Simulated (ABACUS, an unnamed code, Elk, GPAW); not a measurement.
**Cost and result for the bulk modulus of ZnS**

It takes space group F-43m (No. 216, cubic). Conventional cell: a = 5.404 Å, b = 5.404 Å, c = 5.404 Å, α = 90.00°, β = 90.00°, γ = 90.00°. Zn (site symmetry -43m) is surrounded by 4 S at 2.34 Å. Around S (site symmetry -43m) lie 4 Zn at 2.34 Å.

| rung | level | program and potentials | cutoff (eV) | k mesh | smearing | core time | chip | bulk modulus (GPa) | miss | notes |
| --- | --- | --- | --- | --- | --- | --- | --- | --- | --- | --- |
| GGA | PBE | unnamed code, unnamed-code PAW (earlier soft set) | 420 | 9 × 9 × 9 | fermi-dirac 0.05 | 12 s | Intel Xeon | 69.6 | -9.5 % | - |
| GGA + dispersion | revPBE+D3(zero damping) | GPAW, the program's PAW data sets (release 1.2.1) made for this functional | 600 | 7 × 7 × 7 | fermi-dirac 0.05 | - | Intel Xeon Platinum 8488C Sapphire Rapids | 82.9 | +7.8 % | - |
| GGA + dispersion | PBEsol+D4 | GPAW, PAW data sets generated for this functional | 600 | 7 × 7 × 7 | fermi-dirac 0.05 | - | Intel Xeon Platinum 8488C Sapphire Rapids | 82.6 | +7.4 % | - |
| non-local van der Waals functional | BEEF-vdW | GPAW, GPAW PAW data sets (gpaw-data 1.2.1) | 600 | 7 × 7 × 7 | fermi-dirac 0.05 | - | Arm Neoverse V2 | 66.5 | -13.5 % | potentials made for PBE |
| non-local van der Waals functional | optB88-vdW | GPAW, GPAW PAW data sets (gpaw-data 1.2.1) | 600 | 7 × 7 × 7 | fermi-dirac 0.05 | - | Arm Neoverse V1 | 68.5 | -10.9 % | potentials made for PBE |
| GGA | PBE | unnamed code, all-electron LAPW, scalar-relativistic | - | 9 × 9 × 9 | fermi-dirac 0.05 | 85 s | AMD EPYC 7R13 Zen 3 | 69.4 | -9.8 % | - |
| GGA | PBE | GPAW, GPAW PAW data sets (gpaw-data 1.2.1), newer versions | 600 | 7 × 7 × 7 | fermi-dirac 0.05 | - | Arm Neoverse V1 | 70.0 | -9.0 % | - |
| GGA + dispersion | PBE+D3(BJ) | GPAW, GPAW PAW data sets (gpaw-data 1.2.1) | 600 | 7 × 7 × 7 | fermi-dirac 0.05 | - | Arm Neoverse V1 | 77.0 | +0.1 % | - |
| GGA + dispersion | PBEsol+D3(zero damping) | GPAW, PAW data sets generated for this functional | 600 | 7 × 7 × 7 | fermi-dirac 0.05 | - | Intel Xeon Platinum 8259CL Skylake/Cascade Lake | (a) | ? | - |
| GGA | PW91 | GPAW, PAW data sets generated for this functional | 600 | 7 × 7 × 7 | fermi-dirac 0.05 | - | Intel Xeon Platinum 8259CL Skylake/Cascade Lake | 70.7 | -8.1 % | - |
| GGA | PBEsol | unnamed code, all-electron LAPW, scalar-relativistic | - | 9 × 9 × 9 | fermi-dirac 0.05 | 1.8 min | Arm Neoverse V2 | 78.9 | +2.6 % | - |
| GGA | PBEsol | ABACUS, PseudoDojo NC SR 0.4.1 PBEsol standard, plane waves | 1143 | 9 × 9 × 9 | fermi-dirac 0.05 | - | Intel Xeon 6975P-C Granite Rapids | 78.9 | +2.6 % | - |
| GGA | PBE | GPAW, SG15 ONCV 1.2 | 1100 | 7 × 7 × 7 | fermi-dirac 0.05 | - | Intel Xeon Platinum 8259CL Skylake/Cascade Lake | (b) | ? | - |
| GGA | PBEsol | Elk, all-electron APW+lo, large basis | - | 9 × 9 × 9 | fermi-dirac 0.05 | - | Arm Neoverse V2 | 78.9 | +2.6 % | - |

Times are single runs on shared hosts and different chips, so they are rough; meshes, cutoffs and the tasks' sizes weigh on the time. Task: equation of state. All rows: no spin polarisation. Smearing widths are in eV. The cell comes from a database and isn't always the measured one. Meshes differ between rows, which moves values too. Meshes are those of the run's cell of 2 atoms unless a note names another. Misses use the values as printed. Runs on faulty files, with rough fits or with known faults for this quantity aren't shown. No row holds spin-orbit coupling.

Measured: 76.9 GPa (arxiv:0911.5022). The runs are for a static lattice.

Problem. Estimate the values left out from the other rows.

Solution. (a) 87.0 GPa, miss +13.1 %; (b) 68.4 GPa, miss -11.1 %.
